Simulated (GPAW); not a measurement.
The system is Al.

```
CELL_PARAMETERS angstrom
-0.02046 1.97065 2.04383
2.00266 0.00997 2.01341
2.05929 1.99687 -0.04667
ATOMIC_POSITIONS crystal
Al 0.00000 0.00000 0.00000
```

The cell isn't the ideal one: cell sheared at random, sigma 0.03, atoms nudged by 0.01 Å.

```yaml
Program: GPAW 26.7.0
Task: relaxation of cell and atoms
Functional: PBE
Dispersion: D3
Potentials_or_basis: GPAW PAW data sets (gpaw-data 1.2.1)
Cutoff: 600 eV
Basis: pw
k_mesh: 8 × 8 × 8
Occupations: fermi-dirac, width 0.05 eV
Spin: no spin polarisation
```

At the start: pressure -1.9 GPa; volume 16.57 Å³/atom.

Problem. Where does the relaxation end?

Solution. Over 13 steps the energy falls by 8.1 meV/atom and the volume is 16.22 Å³/atom (-2.1 %); space group R-3m (No. 166, to 0.05 Å).

The path:
```csv
step,energy change (eV),largest force (eV/Å),pressure (GPa),volume (Å³)
1,0.0000,0.0000,-1.91,16.57
2,-0.0021,0.0000,-1.45,16.47
3,-0.0049,0.0000,-0.62,16.30
4,-0.0059,0.0000,0.39,16.11
5,-0.0060,0.0000,0.36,16.11
6,-0.0061,0.0000,0.31,16.12
7,-0.0062,0.0000,0.23,16.14
8,-0.0064,0.0000,0.15,16.15
9,-0.0067,0.0000,0.06,16.17
10,-0.0071,0.0000,-0.01,16.18
11,-0.0074,0.0000,-0.08,16.20
12,-0.0078,0.0000,-0.14,16.21
13,-0.0081,0.0000,-0.17,16.22
```

Final structure:
```
Al
1.0
    -0.00403    1.99001    1.99704
     1.99213    0.00057    1.99237
     2.02567    2.02055   -0.03311
Al
1
Direct
  0.00000 0.00000 0.00000
```

Caveat: the real-space grid changes only in steps as the cell moves; pairwise dispersion overbinds metals, which lowers pressure and volume.

Cost: the PBE+D3 cell relaxation behind this needed 88 s of wall time on one thread of Intel Xeon 6975P-C (Granite Rapids). The host was shared with other jobs.
